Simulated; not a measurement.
ZrRh: settings compared

input.yaml:

```yaml
crystal:
  lattice:
    - [3.235602, 0.0, 0.0]
    - [0.0, 3.235602, 0.0]
    - [0.0, 0.0, 3.235602]
  atoms:
    - { symbol: Rh, position: [0.0, 0.0, 0.0] }
    - { symbol: Zr, position: [0.5, 0.5, 0.5] }
  symmetry: { tolerance: 0.0003 }
kpoints:
  mp_grid: { grid: [6, 6, 6], shift: [0, 0, 0] }
magnetization:
  spin_polarized: false
scf:
  occupations: { method: gaussian, width: 0.2273 }
hamiltonian:
  pseudopotentials: { kind: paw }
  xc: pbe
basis:
  ecutwfc: 420
output:
  forces: true
  stress: true
  eigenvalues: true
```

The command:

```bash
dft run input.yaml --threads 1 --pin off --max-ram 2560MiB --backend cpu --events-out ev --progress --plain --runs-dir out
```

Origin of the cell: a database entry, scaled a little.

Output of this run (shortened):

```
Pseudopotentials: kind: paw
Pseudopotential: Rh, paw, valence charge 17, recommended cutoff 420 eV (normal), Rh.paw
Pseudopotential: Zr, paw, valence charge 12, recommended cutoff 420 eV (normal), Zr.paw
Functional definition: PBE
  exchange = pbe_x(kappa = kappa, mu = beta*pi^2/3)
  correlation = pbe_c(beta = beta)
Crystal: 2 atoms, lattice volume = 33.874 Å³
Basis set: ecut = 420 eV, 691 PW (Γ), exchange–correlation on 48×48×48 points (8 copies of the dense FFT grid, shifted against one another)
Bands: 19, of which v1, the nominal top of the filled ones, is band 15 counted from 1 (14 counted from 0)
Symmetry: 48 space group operations
Space group: Pm-3m (ITA 221), of the structure as read, at distance tolerance 9.7e-4 Å
k-points: 20 of 216
[… 4 lines left out …]
Initial density: superposition of atomic densities (neutral atoms: chi_scale 0, normalization atom), corrected by the library's trained network
Functional: x = pbe(κ = 0.804, μ = 0.219515), c = pbe(β = 0.066725)
SCF iter   1: F=—  HF=-10588.206690 eV  Δρ=4.66e-3  dr2=1.10e-2
SCF iter   2: F=—  HF=-10588.207134 eV  Δρ=3.34e-3  dr2=6.87e-3
SCF iter   3: F=—  HF=-10588.206292 eV  Δρ=6.97e-4  dr2=1.18e-4
SCF iter   4: F=—  HF=-10588.206294 eV  Δρ=1.95e-4  dr2=1.22e-5
SCF iter   5: F=—  HF=-10588.206292 eV  Δρ=2.32e-5  dr2=1.33e-7
SCF iter   6: F=-10588.206292 eV  HF=-10588.206292 eV  Δρ=2.88e-6  dr2=1.47e-9
SCF 1 converged in 6 iterations: F = -10588.206292 eV  dr2 = 1.47e-9
SCF converged after 6 iterations
Free energy (F): -10588.206292 eV
Harris-Foulkes:  -10588.206292 eV  (|F-HF|=1.96e-10)
Internal energy: -10588.160529 eV  (E = F + TS)
E sigma→0 (E₀):  -10588.183411 eV
Entropy (-TS):   -0.045763 eV (-22.882 meV/atom)
Fermi energy:    19.193357 eV
--- Per-component energies (eV) ---
  E_band       = -180.869944
  E_kinetic    = 911.024605
  E_local      = -2388.566134  (includes V_loc(G=0)·N_el)
  E_nonlocal   = 435.175257
  E_hartree    = 843.192102
  E_xc         = -385.647534
  E_vxc        = -472.250583  (∫ρ·V_xc dr)
  E_paw        = -6541.526458  (= ΣΔE_a)
  E_vpaw       = -352.639389  (= ΣTr[D̂ρ^β])
  E_aug_tail   = 0.000908  (compensation charges beyond the density's cutoff)
  E_ewald      = -3461.813275
  E_smearing   = -0.045763  (= −TS)
  Σ components = -10588.206292   (vs F -10588.206292, Δ=0.00e0)
--- Forces (eV/Å), atoms counted from 1 ---
  atom   1  Rh    -0.000000     0.000000     0.000000
  atom   2  Zr     0.000000     0.000000    -0.000000
  max |Σ_I F_I| component: 0.0 eV/Å
--- Stress (GPa, compression-positive) ---
       10.668442       0.000000       0.000000
       -0.000000      10.668442       0.000000
        0.000000       0.000000      10.668442
  P = ⅓ Tr σ = 10.6684 GPa (106.684 kbar)
```

The same input was run again with these changes:

1. `hamiltonian.xc` pbe → lda
2. `scf.convergence.dr2_threshold` default → 0.0001
3. `scf.eigensolver.kind` default → davidson
4. `kpoints.mp_grid.grid` [6, 6, 6] → [8, 8, 8]; `basis.xc_grid` default → 4

| run | end | SCF iterations | P (GPa) | max force component (eV/Å) | moment (μB) | ΔE(σ→0) (meV/atom) |
| --- | --- | --- | --- | --- | --- | --- |
| base | converged | 6 | 10.67 | 0.000 | – | 0 |
| 1 | converged | 6 | -0.59 | 0.000 | – | – |
| 2 | converged | 6 | 10.67 | 0.000 | – | 0.00 |
| 3 | converged | 6 | 10.67 | 0.000 | – | 0.00 |
| 4 | converged | 6 | 9.91 | 0.000 | – | -13.42 |

Energies are compared only where functional, datasets, charge and starting cell are the same.

Caveats of the base run: no moments, though an odd count or open d shells may carry them; the k mesh is coarse if the cell is a metal; wide smearing.

Run 2: the SCF threshold is loose for forces.

Time of the base run: 1 s on 1 thread of Arm Neoverse V1, on a shared host, peak memory 0.28 GiB, from the program's own first density.
